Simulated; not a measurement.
## Trial structures of MgZn₂O₃: starts and ends

Level of theory: DFT PBE, scalar-relativistic, plane waves, PAW. All cells share a 420 eV cutoff and Γ-centred k meshes spaced at most about 0.3 Å⁻¹ (about 0.25 or finer for metals, 2π included). Collinear spin in cells that started with moments and kept them past the coarse steps, no spin elsewhere.

Each guess was relaxed in cell and atoms at zero pressure, within the symmetry of its start. All energies are static (0 K, no zero-point motion). Coordination counts O atoms around Mg and Zn (those within 1.25 times the shortest such distance or 1.15 times the sum of covalent radii, 1.27 where that leaves under three; a plus sign parts nearer from farther groups).

| guess | made from | start group | V start (Å³/atom) | end group | V end (Å³/atom) | coordination at the end | gap on mesh (eV) | largest moment (μB) | E over the lowest end (meV/atom) |
| --- | --- | --- | --- | --- | --- | --- | --- | --- | --- |
| 1 | random cell | P4mm | 14.8 | P4/mmm | 12.8 | Mg 2+4, Zn 2+2 | 0 | - | 280 |
| 2 | a Materials Project cell | P-3m1 | 10.0 | P-3m1 | 10.0 | Mg 6, Zn 6 | 1.74 | - | 0 |
| 3 | random cell | P-6m2 | 12.7 | ? | ? | ? | ? | ? | ? |
| 4 | random cell | P6mm | 13.8 | P6/mmm | 12.1 | Mg 2, Zn 2 | 0 | - | 548 |

Guess 3 as it starts:

```xyz
6
Lattice="3.7536 0.0000 0.0000 -1.8768 3.2507 0.0000 0.0000 0.0000 6.2601" Properties=species:S:1:pos:R:3 pbc="T T T"
Mg    0.0000    0.0000    0.0000
Zn    0.0000    2.1672    1.8155
Zn    0.0000    2.1672    4.4446
O     1.8768    1.0836    0.0000
O     0.0000    0.0000    3.1300
O     0.0000    2.1672    0.0000
```

Question: Predict the end of this guess and its energy over the lowest end.

Answer: It ends in space group P-6m2 (No. 187), with a = 3.839 Å, c = 6.052 Å, 12.9 Å³/atom and no gap, with moments up to 0.3 μB. It lies 1.13 eV/atom over the lowest end, above guess 4 and so the highest of the set. Counting O atoms around Mg and Zn, this end has Mg 6, Zn 1 and the lowest (guess 2) has Mg 6, Zn 6.

```yaml
crystal:
  lattice:
    - [3.83921, 0.00000, 0.00000]
    - [-1.91960, 3.32485, 0.00000]
    - [0.00000, 0.00000, 6.05171]
  atoms:
    - { symbol: Mg, position: [0.00000, 0.00000, 0.00000] }
    - { symbol: Zn, position: [0.33333, 0.66667, 0.31233] }
    - { symbol: Zn, position: [0.33333, 0.66667, 0.68767] }
    - { symbol: O, position: [0.66667, 0.33333, 0.00000] }
    - { symbol: O, position: [0.00000, 0.00000, 0.50000] }
    - { symbol: O, position: [0.33333, 0.66667, 0.00000] }
```

Formation energies are uncorrected and refer to the elements' standard structures at the same level (O₂ as a molecule).

Question: Is the lowest end bound against the elements?

Answer: Yes: its formation energy is −1.745 eV/atom. It lies below the elements, which doesn't yet make it stable against other compounds or structures.

Kohn–Sham gaps at this level usually fall short of measured ones. The zero gap of P4/mmm, P6/mmm may come from the functional, which often closes small gaps. A magnetic state wasn't ruled out in cells without spin, among them P4/mmm, P6/mmm. The magnetic state reached may not be the lowest. With atoms moved at random, P-3m1 came back. Other cells relaxed within their symmetry can be saddle points. Some candidate types were left out of the draw beforehand, so a known form may be missing.

The energy order follows zinc's oxygen coordination: the ends rise steadily as Zn goes from 6 neighbours to 2+2, 2 and 1. Volume doesn't give the same order, since guess 4 is denser than guess 1 yet lies higher. Nor does the count around Mg, which is 6 in both the best and the worst end. In guess 3 those six oxygens form a flat hexagon around Mg, not an octahedron, which pushes oxide ions far closer together than in ordinary oxides.

Its Zn atoms also face each other at a distance typical of a Zn–Zn bond. This suggests partly reduced zinc, with the missing electrons leaving holes in the O 2p states, which would fit both the absent gap and the small moment. The lowest end instead suits closed-shell Mg²⁺, Zn²⁺ and O²⁻, with ionic attraction favouring its dense packing.

None of the ends gives Zn the tetrahedral site it prefers in wurtzite ZnO, so the ranking doesn't show that octahedral zinc is favoured at this zinc-rich composition.

Timing: 4 of the runs behind this (PBE cell relaxation; inputs of 6 atoms) took 51 s to 4 min of wall time each, on one thread of AMD EPYC 7R43 (Zen 3). Launch command: `dft run input.yaml --threads 1 --pin off --max-ram 2560MiB --backend cpu --events-out ev --progress --plain --runs-dir out`. The hosts were shared, and the program was a development build.
